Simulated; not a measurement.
**Strain and the gap of In2Te3 (Imm2)**

In2Te3 (Imm2) from a database of computed structures, relaxed with r2SCAN. It is orthorhombic, Imm2 (No. 44); a = 4.420 Å, b = 13.323 Å, c = 6.348 Å in the conventional setting, 37.38 Å³ an atom. In has 4 Te at 2.74–2.86 Å; Te has 3 In at 2.84–2.86 Å; Te has 2 In at 2.74 Å.

The axes x, y and z are those of this cell:
```yaml
crystal:
  lattice:
    - [-2.21014, 6.66157, 3.17377]
    - [2.21014, -6.66157, 3.17377]
    - [2.21014, 6.66157, -3.17377]
  atoms:
    - { symbol: In, position: [0.39988, 0.23969, 0.16019] }
    - { symbol: In, position: [0.07950, 0.23969, 0.83981] }
    - { symbol: Te, position: [0.67845, 0.02565, 0.65280] }
    - { symbol: Te, position: [0.96949, 0.96949, 0.00000] }
    - { symbol: Te, position: [0.37284, 0.02565, 0.34720] }
```

Unstrained: r2SCAN gives an indirect gap of 0.559 eV, from X to Γ; the least direct gap is 0.628 eV at Γ. With HSE06 the valence top lies at X and the conduction bottom at Γ, 0.921 eV higher; the smallest vertical gap, at Γ, is 0.981 eV. Meshes: r2SCAN 8×8×8, HSE06 4×4×4. Strains are changes of length per length. After each strain the atoms were relaxed again with r2SCAN within the symmetry that the strain leaves, so tilts or polar shifts that break it weren't tested; points keep the names that they have in the unstrained zone. No spin polarisation and no zero-point or thermal motion.

Changes of the least gap in eV (an overlap counts as a negative gap):
```tsv
strain	volume change (%)	space group	r2SCAN	HSE06	energy rise, r2SCAN (meV/atom)
epitaxial +5.25 % in the xy plane, free normal strain -5.98 %	+4.2	Imm2	-0.038	-0.033	20.7
uniaxial -3.7 % along y	-3.7	Imm2	+0.021	+0.009	7.8
biaxial +5.21 % in x and y, z held	+10.7	Imm2	-0.055	-0.030	28.0
```

Epitaxial +5.25 % in the xy plane, free normal strain -5.98 %. HSE06: the gap goes from 0.921 to 0.888 eV (-0.033 eV); it turns from indirect (X → Γ) to direct (Γ). Stress change with r2SCAN, compression positive: xx -1.84, yy -1.13, zz +0.04 GPa.

Uniaxial -3.7 % along y, other directions held. HSE06: the gap goes from 0.921 to 0.930 eV (+0.009 eV). Stress change with r2SCAN, compression positive: xx +0.21, yy +2.00, zz +0.59 GPa.

Biaxial +5.21 % in x and y, z held. HSE06: the gap goes from 0.921 to 0.891 eV (-0.030 eV). Stress change with r2SCAN, compression positive: xx -2.30, yy -1.66, zz -0.95 GPa.

No spin-orbit coupling is included; it can move band edges with weight on the heavy atoms by tenths of an eV.

Wall time of the runs with 5 atoms in the input: r2SCAN single point (4 runs), 18 to 21 s each; HSE06 single point (4 runs), 1.8 to 2.3 min each. They ran on 4 threads of Intel Xeon 6975P-C (Granite Rapids). Launch command: `dft run input.yaml --threads 4 --pin off --max-ram 4608MiB --backend cpu --events-out ev --progress --plain --runs-dir out`. Each time covers all that its run computed. The hosts were shared, so the times are rough. The program was a development build.
